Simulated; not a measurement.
# Calculated with an electronic-structure code: LaGeAu, relaxation

The input file (plane waves):

```yaml
crystal:
  lattice:
    - [4.530684, 0.0, 0.0]
    - [-2.265342, 3.923692, 0.0]
    - [0.0, 0.0, 8.286116]
  atoms:
    - { symbol: La, position: [0.0, 0.0, 0.0096] }
    - { symbol: La, position: [0.0, 0.0, 0.5096] }
    - { symbol: Au, position: [0.3333, 0.6667, 0.25] }
    - { symbol: Au, position: [0.6666, 0.3333, 0.75] }
    - { symbol: Ge, position: [0.3333, 0.6667, 0.7773] }
    - { symbol: Ge, position: [0.6666, 0.3333, 0.2773] }
  symmetry: { tolerance: 0.0003 }
kpoints:
  mp_grid: { grid: [9, 9, 4], shift: [0, 0, 0] }
magnetization:
  spin_polarized: false
scf:
  occupations: { method: fermi_dirac }
  lower_state_search: "off"
hamiltonian:
  pseudopotentials: { kind: paw }
  xc: pbe
basis:
  ecutwfc: 420
  fft_grid_basis: typed
relax:
  max_steps: 80
  cell: { p_target: 0.0 }
output:
  forces: true
  stress: true
  eigenvalues: true
  bader: true
  populations: true
  elf: true
  write_potential: true
  volumetric_format: npy
  dos:
    e_range: [-12, 8]
    de: 0.05
    projected: { site_lists: { Au: [Au], Ge: [Ge], La: [La] } }
  write_density: true
checkpoint:
  read: saved_state
```

Run with:

```bash
dft run input.yaml --threads 2 --pin off --max-ram 3584MiB --backend cpu --events-out ev --progress --plain --runs-dir out
```

Origin of the cell: a database entry, scaled a little.

The smearing width isn't typed, so it takes its default of 0.1 eV.

The saved state is a converged single point of the same cell.

Steps («new basis» is an SCF on plane waves selected anew at the same cell):

| step | ΔF (meV/atom) | max force component (eV/Å) | P (GPa) | volume (Å³) | SCF iterations | step was |
| --- | --- | --- | --- | --- | --- | --- |
| 1 | 0.0 | 0.076 | -0.99 | 147.30 | 7 | accepted |
| 2 | -1.3 | 0.064 | 0.87 | 143.80 | 7 | accepted |
| 3 | -2.2 | 0.041 | 0.19 | 144.97 | 6 | accepted |
| 4 | -2.6 | 0.011 | -0.05 | 145.22 | 7 | accepted |
| 5 | -2.8 | 0.002 | -0.06 | 145.02 | 7 | accepted |
| 6 | -2.8 | 0.008 | 0.00 | 144.91 | 7 | accepted |
| 7 | -2.7 | 0.008 | 0.00 | 144.91 | 6 | new basis |

The starting structure.

Space group P6_3mc (No. 186); the run's cell has a = 4.531 Å, b = 4.531 Å, c = 8.286 Å, α = 90.00°, β = 90.00°, γ = 120.00°. Shortest distances: Au–Ge 2.63 Å, Ge–La 3.25 Å, Au–La 3.29 Å.

The relaxed structure.

Space group P6_3mc (No. 186); the run's cell has a = 4.528 Å, b = 4.528 Å, c = 8.161 Å, α = 90.00°, β = 90.00°, γ = 120.00°. Shortest distances: Au–Ge 2.64 Å, Ge–La 3.19 Å, Au–La 3.25 Å.

```xyz
6
Lattice="4.5281 0.0000 0.0000 -2.2641 3.9215 0.0000 0.0000 0.0000 8.1610" Properties=species:S:1:pos:R:3 pbc="T T T"
La    0.0000    0.0000    0.0660
La    0.0000    0.0000    4.1464
Au    0.0000    2.6143    1.9887
Au    2.2641    1.3072    6.0692
Ge    0.0000    2.6143    6.4074
Ge    2.2641    1.3072    2.3270
```

```yaml
Free_energy_lowered_by: 2.7 meV/atom
Volume_change: -1.62 %
Final_pressure: 0.00 GPa
Relaxation_steps_listed: 7
Gap_on_the_mesh: none (metal)
```

Caveats: no spin-orbit coupling, though heavy elements are present; the relaxation held the start's symmetry, so the end may be a saddle point.

The run took 190 s of wall time on 2 CPU thread(s) of a shared host, from a saved density.
